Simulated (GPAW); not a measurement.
**SmAg in GPAW: convergence with bands over the usual count**

Input of the first run (bands over the usual count 0.72); the others differ in this setting and in those tied to it:

Contents of run.py:

```python
from ase.dft.bandgap import bandgap
from ase.io import read, write
from ase.units import GPa
from gpaw import GPAW, PW

atoms = read('SmAg.xyz')
atoms.set_initial_magnetic_moments([5.0, 0.0])

calc = GPAW(mode=PW(800),
            xc='LDA',
            kpts={'size': (6, 6, 6), 'gamma': True},
            occupations={'name': 'fermi-dirac', 'width': 0.05},
            nbands=24,
            convergence={'density': 1e-05, 'energy': 1e-05},
            maxiter=100,
            txt='gpaw.txt')
atoms.calc = calc
energy = atoms.get_potential_energy()
forces = atoms.get_forces()
stress = atoms.get_stress()
calc.write('gs.gpw')
write('result.traj', atoms)
print(f'Energy: {energy:.6f} eV')
print('Forces (eV/A):')
print(forces.round(4))
print('Stress (GPa):', (stress / GPa).round(3))
print('Moments:', calc.get_magnetic_moments().round(3))
print('Fermi level:', round(calc.get_fermi_level(), 4), 'eV')
print(f'Gap: {bandgap(calc)[0]:.4f} eV, direct: {bandgap(calc, direct=True)[0]:.4f} eV')
```

The input SmAg.xyz:

```xyz
2
Lattice="3.6730000000 0.0000000000 0.0000000000 0.0000000000 3.6730000000 0.0000000000 0.0000000000 0.0000000000 3.6730000000" Properties=species:S:1:pos:R:3 pbc="T T T"
Sm     1.8365000000      1.8365000000      1.8365000000
Ag     0.0000000000      0.0000000000      0.0000000000
```

Potentials or basis: the program's PAW data sets (release 1.2.1) made for this functional, pw.

Launch:

```console
$ OMP_NUM_THREADS=1 python run.py
```

Hardware: 1 thread of Arm Neoverse V2, with other jobs on the host.

```tsv
bands over the usual count	energy less the tightest run, at zero smearing (meV/atom)	SCF cycles	CPU time (s)	peak memory (GiB)
0.72	0.00	15	53	0.23
0.8	0.00	15	58	0.23
0.9	0.00	15	65	0.24
1	0.00	15	77	0.24
1.3	0.00	15	93	0.26
1.7	0.00	16	130	0.28
2.5	0.00	16	190	0.33
```

Against the tightest run, the energy stays within 1 meV/atom from 0.72 on. The tightest run that finished is the yardstick and may itself not be fully converged.

Caveat, for the tightest run too: one-centre terms of the f shell are cut off; the magnetic or orbital state may not be the lowest; spin-orbit coupling is left out, which moves the levels of the heavy elements; without U or exact exchange the f levels are misplaced, which can close gaps and shift moments and volumes. The state reached can hang on the start; a lower one may exist.
